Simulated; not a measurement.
TiPt: the effect of Hubbard term

TiPt:

```xyz
2
Lattice="3.1920 0.0000 0.0000 0.0000 3.1920 0.0000 0.0000 0.0000 3.1920" Properties=species:S:1:pos:R:3 pbc="T T T"
Pt    0.0000    0.0000    0.0000
Ti    1.5960    1.5960    1.5960
```

Alike in all runs:

| Property | Result |
| --- | --- |
| Program | unnamed code |
| Task | density of states |
| Functional | PBE |
| Potentials or basis | built-in PAW |
| Cutoff | 420 eV (not typed: the program's choice for these potentials) |
| k mesh | 8 × 8 × 8 |
| Occupations | fermi-dirac, width 0.05 eV |
| Spin | no spin polarisation |
| Hubbard projectors | ortho-atomic (the default) |
| Double counting | fll (the default) |

Q: One run gave: pressure 4.5 GPa. Which Hubbard term did it use?
A. Pt d U = 3 eV, Ti d U = 3 eV
B. Pt d U = 5 eV, Ti d U = 5 eV
C. none
D. Pt d U = 2 eV, Ti d U = 2 eV
E. Pt d U = 4 eV, Ti d U = 4 eV

A: A.

| Hubbard term | pressure (GPa) |
| --- | --- |
| none | -1.9 |
| Pt d U = 2 eV, Ti d U = 2 eV | 1.7 |
| Pt d U = 3 eV, Ti d U = 3 eV | 4.5 |
| Pt d U = 4 eV, Ti d U = 4 eV | 7.5 |
| Pt d U = 5 eV, Ti d U = 5 eV | 9.6 |

Caveats: U without spin polarisation on a metal has little footing (some runs); the U is typed as a test and isn't derived for this compound (some runs).

Cost: 5 timed runs behind this (inputs of 2 atoms) took 1.6 to 3 s of wall time each (median 2.8 s), on 2 threads of Arm Neoverse V1. Launch command: `dft run input.yaml --threads 2 --pin off --max-ram 5632MiB --backend cpu --events-out ev --progress --plain --runs-dir out`. The hosts were shared, and the program was a development build.
